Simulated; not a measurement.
# Be22Re: properties at the relaxed cell

The task here is to estimate one member of a computed series from the others.

Method: DFT PBE, scalar-relativistic, plane waves, PAW.

1 further run of the same task is left out (set aside as unsound or not needed).

### The system as given

The structure is cubic, space group Fd-3m (No. 227). Conventional cell: a = 11.495 Å, b = 11.495 Å, c = 11.495 Å, α = 90.00°, β = 90.00°, γ = 90.00°. Be (site symmetry 2mm) is surrounded by 12 Be at 2.04 to 2.27 Å. Be (site symmetry m) is surrounded by 11 Be at 2.13 to 2.45 Å and 1 Re at 2.53 Å. Be (site symmetry -3m) has 12 Be at 2.04 to 2.24 Å in its first shell of neighbours. Be (site symmetry -3m) is surrounded by 12 Be at 2.45 Å and 2 Re at 2.49 Å. Re (site symmetry -43m) is surrounded by 16 Be at 2.49 to 2.53 Å.

Structure file:

```
Be Re
1.0
     0.00000    5.74732    5.74732
     5.74732    0.00000    5.74732
     5.74732    5.74732    0.00000
Be Re
44 2
Direct
  0.36452 0.63548 0.63548
  0.80061 0.06848 0.33030
  0.80061 0.80061 0.33030
  0.44939 0.91970 0.44939
  0.62500 0.12500 0.62500
  0.88548 0.88548 0.61452
  0.88548 0.61452 0.88548
  0.44939 0.18152 0.91970
  0.61452 0.61452 0.88548
  0.12500 0.12500 0.12500
  0.33030 0.80061 0.06848
  0.80061 0.06848 0.80061
  0.36452 0.63548 0.36452
  0.91970 0.18152 0.44939
  0.63548 0.36452 0.36452
  0.80061 0.33030 0.80061
  0.06848 0.80061 0.33030
  0.61452 0.88548 0.61452
  0.44939 0.18152 0.44939
  0.91970 0.44939 0.18152
  0.44939 0.44939 0.91970
  0.62500 0.62500 0.12500
  0.33030 0.06848 0.80061
  0.06848 0.80061 0.80061
  0.44939 0.44939 0.18152
  0.12500 0.62500 0.12500
  0.18152 0.44939 0.44939
  0.88548 0.61452 0.61452
  0.80061 0.33030 0.06848
  0.63548 0.36452 0.63548
  0.12500 0.12500 0.62500
  0.61452 0.88548 0.88548
  0.44939 0.91970 0.18152
  0.91970 0.44939 0.44939
  0.33030 0.80061 0.80061
  0.06848 0.33030 0.80061
  0.18152 0.44939 0.91970
  0.12500 0.62500 0.62500
  0.18152 0.91970 0.44939
  0.63548 0.63548 0.36452
  0.80061 0.80061 0.06848
  0.62500 0.62500 0.62500
  0.36452 0.36452 0.63548
  0.62500 0.12500 0.12500
  0.00000 0.00000 0.00000
  0.25000 0.25000 0.25000
```

It goes back to an entry of the Materials Project, which need not be the stable form.

It is the result of an earlier relaxation at this level (volume 8.25 Å³/atom; gap on the mesh: none (metal)).

The first run:

input.yaml

```yaml
crystal:
  lattice:
    - [0.0, 5.7473246876, 5.7473246876]
    - [5.7473246876, 0.0, 5.7473246876]
    - [5.7473246876, 5.7473246876, 0.0]
  atoms:
    - { symbol: Be, position: [0.3645241961, 0.6354758039, 0.6354758039] }
    - { symbol: Be, position: [0.8006103046, 0.0684758186, 0.3303035723] }
    - { symbol: Be, position: [0.8006103046, 0.8006103046, 0.3303035723] }
    - { symbol: Be, position: [0.4493896954, 0.9196964277, 0.4493896954] }
    - { symbol: Be, position: [0.625, 0.125, 0.625] }
    - { symbol: Be, position: [0.8854758039, 0.8854758039, 0.6145241961] }
    - { symbol: Be, position: [0.8854758039, 0.6145241961, 0.8854758039] }
    - { symbol: Be, position: [0.4493896954, 0.1815241814, 0.9196964277] }
    - { symbol: Be, position: [0.6145241961, 0.6145241961, 0.8854758039] }
    - { symbol: Be, position: [0.125, 0.125, 0.125] }
    - { symbol: Be, position: [0.3303035723, 0.8006103046, 0.0684758186] }
    - { symbol: Be, position: [0.8006103046, 0.0684758186, 0.8006103046] }
    - { symbol: Be, position: [0.3645241961, 0.6354758039, 0.3645241961] }
    - { symbol: Be, position: [0.9196964277, 0.1815241814, 0.4493896954] }
    - { symbol: Be, position: [0.6354758039, 0.3645241961, 0.3645241961] }
    - { symbol: Be, position: [0.8006103046, 0.3303035723, 0.8006103046] }
    - { symbol: Be, position: [0.0684758186, 0.8006103046, 0.3303035723] }
    - { symbol: Be, position: [0.6145241961, 0.8854758039, 0.6145241961] }
    - { symbol: Be, position: [0.4493896954, 0.1815241814, 0.4493896954] }
    - { symbol: Be, position: [0.9196964277, 0.4493896954, 0.1815241814] }
    - { symbol: Be, position: [0.4493896954, 0.4493896954, 0.9196964277] }
    - { symbol: Be, position: [0.625, 0.625, 0.125] }
    - { symbol: Be, position: [0.3303035723, 0.0684758186, 0.8006103046] }
    - { symbol: Be, position: [0.0684758186, 0.8006103046, 0.8006103046] }
    - { symbol: Be, position: [0.4493896954, 0.4493896954, 0.1815241814] }
    - { symbol: Be, position: [0.125, 0.625, 0.125] }
    - { symbol: Be, position: [0.1815241814, 0.4493896954, 0.4493896954] }
    - { symbol: Be, position: [0.8854758039, 0.6145241961, 0.6145241961] }
    - { symbol: Be, position: [0.8006103046, 0.3303035723, 0.0684758186] }
    - { symbol: Be, position: [0.6354758039, 0.3645241961, 0.6354758039] }
    - { symbol: Be, position: [0.125, 0.125, 0.625] }
    - { symbol: Be, position: [0.6145241961, 0.8854758039, 0.8854758039] }
    - { symbol: Be, position: [0.4493896954, 0.9196964277, 0.1815241814] }
    - { symbol: Be, position: [0.9196964277, 0.4493896954, 0.4493896954] }
    - { symbol: Be, position: [0.3303035723, 0.8006103046, 0.8006103046] }
    - { symbol: Be, position: [0.0684758186, 0.3303035723, 0.8006103046] }
    - { symbol: Be, position: [0.1815241814, 0.4493896954, 0.9196964277] }
    - { symbol: Be, position: [0.125, 0.625, 0.625] }
    - { symbol: Be, position: [0.1815241814, 0.9196964277, 0.4493896954] }
    - { symbol: Be, position: [0.6354758039, 0.6354758039, 0.3645241961] }
    - { symbol: Be, position: [0.8006103046, 0.8006103046, 0.0684758186] }
    - { symbol: Be, position: [0.625, 0.625, 0.625] }
    - { symbol: Be, position: [0.3645241961, 0.3645241961, 0.6354758039] }
    - { symbol: Be, position: [0.625, 0.125, 0.125] }
    - { symbol: Re, position: [0.0, 0.0, 0.0] }
    - { symbol: Re, position: [0.25, 0.25, 0.25] }
basis:
  ecutwfc: 420
kpoints:
  mp_grid: { grid: [6, 6, 6] }
hamiltonian:
  xc: pbesol
scf:
  occupations: { method: gaussian, width: 0.1 }
output:
  forces: true
  stress: true
  eigenvalues: true
relax:
  adjacent_minimum: "off"
  f_tol: 0.005
  max_steps: 50
  cell: { stress_tol: 0.05 }
```

The run is started by

```bash
dft run input.yaml --threads 8 --pin off --max-ram 22528MiB --backend cpu --events-out ev --progress --plain --runs-dir out
```

Among the steps run: The cell under PBEsol; Relaxing with PBE+D3(BJ); The cell under LDA; Relaxing with r2SCAN.

One table of the session follows, with a row left open; its other results are not shown here.

It belongs to the step «Relaxed cells side by side». 

```
functional  a (Å)  b (Å)  c (Å)  volume (Å³/atom)
       PBE  8.128  8.128  8.128              8.25
    PBEsol  8.097  8.097  8.097              8.16
PBE+D3(BJ)  7.982  7.982  7.982              7.82
       LDA  8.007  8.007  8.007              7.89
    r2SCAN      ?      ?      ?                 ?
```

**Question.** Estimate the row for r2SCAN.

As computed: a (Å): 8.120; b (Å): 8.120; c (Å): 8.120; volume (Å³/atom): 8.23. In the column «a (Å)» it lies between PBEsol (8.097) and PBE (8.128).

Wall times with 46 atoms in the input, where recorded: PBEsol cell relaxation, 39 s; PBE cell relaxation, 40 s; LDA cell relaxation, 46 s; PBE+D3(BJ) cell relaxation, 46 s; r2SCAN cell relaxation, 59 s. They ran on 8 threads of Arm Neoverse V2. This isn't a like-for-like benchmark. The hosts were shared, so the times are rough. The program was a development build.
